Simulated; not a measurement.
AlRh:

```
CELL_PARAMETERS angstrom
2.97732 0.00000 0.00000
0.00000 2.97732 0.00000
0.00000 0.00000 2.97732
ATOMIC_POSITIONS crystal
Rh 0.50000 0.50000 0.50000
Al 0.00000 0.00000 0.00000
```

The cell comes from a database or a generator and needn't be the stable form of this composition.

Base run:

| Item | Value |
| --- | --- |
| Program | unnamed code |
| Functional | PBEsol |
| Potentials or basis | all-electron LAPW, non-relativistic |
| Cutoff | 246 eV |
| Density cutoff | 985 eV |
| Basis error allowed | 0.001 eV/atom |
| k mesh | 9 × 9 × 9 |
| Occupations | fermi-dirac, width 0.05 eV |
| Spin | no spin polarisation |

Its results: pressure 3.6 GPa.

**Question.** The run is repeated on the same cell with these changes: potentials or basis from all-electron LAPW, non-relativistic to all-electron PAW datasets made for the crystal. What comes out?

**Answer.** Pressure -1.2 GPa.

Caveats: relativity is left out, which matters for the heavier elements (some runs).

Not every run made on this cell is shown here.

Time and hardware: of two timed runs behind this (PBEsol band structure; inputs of 2 atoms), the shorter took 21 s of wall time and the longer 26 s, on one thread of Intel Xeon at 2.5 GHz (Skylake/Cascade Lake). The hosts were shared, and the program was a development build.
